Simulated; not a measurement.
**VN: checking an input**

We look at VN: an experimental structure (space group Fm-3m), with 2 atoms per cell. Source: COD entry 1011318; it may be a high-temperature, high-pressure or metastable form.

Method: DFT, PBE+U, PAW, plane waves, scalar-relativistic.

```yaml
crystal:
  lattice:
    - [0.0, 2.14, 2.14]
    - [2.14, 0.0, 2.14]
    - [2.14, 2.14, 0.0]
  atoms:
    - { symbol: V, position: [0.0, 0.0, 0.0], spin: 2.0 }
    - { symbol: "N", position: [0.5, 0.5, 0.5] }
magnetization:
  spin_polarized: true
hamiltonian:
  xc: pbe
  pseudopotentials: { kind: paw }
  hubbard: { sites: [{ species: V, l: d, u_eff: 3.25 }] }
basis:
  ecutwfc: 420
kpoints:
  mp_grid: { grid: [8, 8, 8] }
scf:
  occupations: { method: fixed }
  lower_state_search: "off"
  max_iter: 80
output:
  forces: true
  stress: true
```

With one magnetic atom in the cell its copies can only be parallel; orders in a larger cell may lie lower. Only one magnetic start was run, with no search, so the state need not be the lowest.

Command:
```sh
dft run input.yaml --threads 2 --pin off --max-ram 5120MiB --backend cpu --events-out ev --progress --plain --runs-dir out
```

Machine: 2 threads of Arm Neoverse V2, on a shared host.

Question: Does the program run this input?

Answer: No, it refuses it: inconsistent input (scf.occupations.method, magnetization): a σ = 0 step fill (method: fixed, or a smearing width below the step floor) with no hard lock on the total moment puts the same N_el/2 bands in each spin channel, which gives a total moment of zero, but the starting moments sum to +2.0000 μB; make the starting moments (crystal.atoms[].spin / magnetization.per_species / magnetization.initial_magnetization) sum to zero, or set magnetization.spin_locking.lock_magnetization: hard with an even integer magnetization.initial_magnetization, or use a smearing method with a finite width, such as fermi_dirac

Question: What has to change?

Answer: The setting at fault is “fixed occupations”: with Fermi–Dirac smearing of 0.03 eV and the automatic number of bands the same cell converges in 14 iterations, spin-polarised, site moments V1 1.72 μB, total 1.99 μB per cell, no gap on the k-mesh. Changes that cure it: Fermi–Dirac smearing of 0.1 eV (16 iterations, free energy shifted by -13.0 meV/atom, zero-width estimate shifted by -0.1 meV/atom, pressure -2.4 GPa against -2.6).
